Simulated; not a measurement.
# YCo2 (Fd-3m): equation of state

The task here is to estimate one member of a computed series from the others.

Program: an electronic-structure code. Level of theory: DFT PBE, scalar-relativistic, plane waves, PAW. These are calculated values, not measurements.

These runs use a low cutoff (300 eV) and a coarse mesh on purpose, to show what cheap settings give: their numbers aren't properties of the material.

**The starting structure**

Symmetry: Fd-3m, No. 227, cubic system. Conventional cell: a = 7.202 Å, b = 7.202 Å, c = 7.202 Å, α = 90.00°, β = 90.00°, γ = 90.00°. Around Y (site symmetry -43m) lie 12 Co at 2.99 Å and 4 Y at 3.12 Å. Around Co (site symmetry -3m) lie 6 Co at 2.55 Å.

As a file:

```
CELL_PARAMETERS angstrom
0.00000 3.60118 3.60118
3.60118 0.00000 3.60118
3.60118 3.60118 0.00000
ATOMIC_POSITIONS crystal
Y 0.00000 0.00000 0.00000
Y 0.25000 0.25000 0.25000
Co 0.62500 0.62500 0.62500
Co 0.12500 0.62500 0.62500
Co 0.62500 0.62500 0.12500
Co 0.62500 0.12500 0.62500
```

This cell comes from an earlier session at PBE: 15.567 Å³/atom at -0.04 GPa, on a 4×4×4 mesh.

Volume factors to run: 0.980, 1.020, 0.960, 1.040.

The first run:

input.yaml

```yaml
crystal:
  lattice:
    - [0.0, 3.5770061305, 3.5770061305]
    - [3.5770061305, 0.0, 3.5770061305]
    - [3.5770061305, 3.5770061305, 0.0]
  atoms:
    - { symbol: "Y", position: [0.0, 0.0, 0.0] }
    - { symbol: "Y", position: [0.25, 0.25, 0.25] }
    - { symbol: Co, position: [0.625, 0.625, 0.625], spin: 1.32 }
    - { symbol: Co, position: [0.125, 0.625, 0.625], spin: 1.32 }
    - { symbol: Co, position: [0.625, 0.625, 0.125], spin: 1.32 }
    - { symbol: Co, position: [0.625, 0.125, 0.625], spin: 1.32 }
basis:
  ecutwfc: 300
  ecutrho_ratio: 4
kpoints:
  mp_grid: { grid: [4, 4, 4] }
hamiltonian:
  xc: pbe
scf:
  occupations: { method: gaussian, width: 0.05 }
output:
  forces: true
  stress: true
  eigenvalues: true
  populations: true
magnetization:
  spin_polarized: true
```

Launch:

```console
$ dft run input.yaml --threads 1 --pin off --max-ram 2560MiB --backend cpu --events-out ev --progress --plain --runs-dir out
```

Steps of the session up to this table: Scaling the volume by 0.980; Scaling the volume by 1.020; At 0.960 of the relaxed volume; Volume × 1.040.

One of the session's tables, all rows but one given; the rest of the session is left out.

It belongs to the step «Energy and pressure against volume». 

| volume (Å³/atom) | energy (meV/atom) | pressure (GPa) | moment of atom 3 (μB) |
| --- | --- | --- | --- |
| 14.945 | 12.79 | 3.83 | 0.91 |
| 15.256 | ? | ? | ? |
| 15.567 | 0.00 | -0.04 | 1.20 |
| 15.879 | 2.73 | -2.76 | 1.22 |
| 16.190 | 12.53 | -4.89 | 1.24 |

Q: Estimate the row for volume (Å³/atom) = 15.256 from the others.

Worked estimate for «energy (meV/atom)». A straight line through the neighbours (14.945, 12.79) and (15.567, 0.00) gives 12.79 + (0.00 − 12.79) × (15.256 − 14.945) / (15.567 − 14.945) = 6.39; a parabola fitted to 3 rows on both sides gives 3.36.

As computed: energy (meV/atom): 0.57; pressure (GPa): 0.80; moment of atom 3 (μB): 0.93. In «energy (meV/atom)» the line misses by +5.82 and the parabola by +2.79.

Caveats from the session: Warnings in the runs' records: cutoff below recommended, stability check not made.

Timing: 5 of the runs behind this (inputs of 6 atoms) needed 7.8 to 71 s of wall time each (median 8.4 s), on one thread of Intel Xeon at 2.8 GHz (Skylake/Cascade Lake). The hosts were shared, and the program was a development build.
